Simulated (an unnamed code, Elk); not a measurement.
## GeAs: levels with and without spin–orbit coupling

```xyz
2
Lattice="-1.8575 1.8575 2.9160 1.8575 -1.8575 2.9160 1.8575 1.8575 -2.9160" Properties=species:S:1:pos:R:3 pbc="T T T"
Ge    0.0000    0.0000    0.0000
As    0.0000    0.0000    2.4144
```

Atom numbers follow the list: Ge1, As2.

The conventional cell has a = 3.715 Å, b = 3.715 Å, c = 5.832 Å, α = 90.00°, β = 90.00°, γ = 90.00°. Ge (atom 1) has 5 As at 2.41 to 2.67 Å as nearest neighbours. Around As (atom 2) lie 5 Ge at 2.41 to 2.67 Å.

The cell comes from COD entry 1528444, which wasn't checked; take it as a given geometry.

Levels of theory: DFT, PBE, all-electron APW+lo, Dirac cores, scalar-relativistic bands (Elk 11.2.3 with local patches); DFT, PBE, all-electron APW+lo, Dirac cores, scalar-relativistic bands with second-variational spin-orbit coupling (Elk 11.2.3 with local patches).

Numerical set-up: a Γ-centred 12×12×12 k mesh, Fermi–Dirac smearing of 0.0272 eV, R·Kmax = 8 on the mean sphere radius, lmax = 10, no spin polarisation; the unnamed code's LAPW agrees with Elk's plain run of this crystal in finding no gap (where the two part, Elk's levels and gaps are left out).

Levels between -8 and 5 eV, each run counted from its own valence-band top where it has a gap, else its Fermi level. Scalar levels are listed once for both spins; with the coupling every spinor state is counted. Levels near the edges of the range can cross them.

Question: At Γ (0.000, 0.000, 0.000) the scalar-relativistic levels are -2.55, -0.98 (×2), -0.96, 3.99, 4.31 (×2). What are they with spin–orbit coupling?

Answer: -2.55 (×2), -1.20 (×2), -0.87 (×2), -0.86 (×2), 3.93 (×2), 4.28 (×2), 4.40 (×2).

Question: At P (0.250, 0.250, 0.250) the scalar-relativistic levels are -7.51, -5.30 (×2), -0.56, 2.94. What are they with spin–orbit coupling?

Answer: -7.50 (×2), -5.32 (×2), -5.28 (×2), -0.56 (×2), 2.94 (×2).

Wall-clock times with 2 atoms in the input: unnamed code, 2.6 min, on one thread of Arm Neoverse V1. The times give a sense of scale. The hosts were shared with other jobs. The unnamed code was a development build.
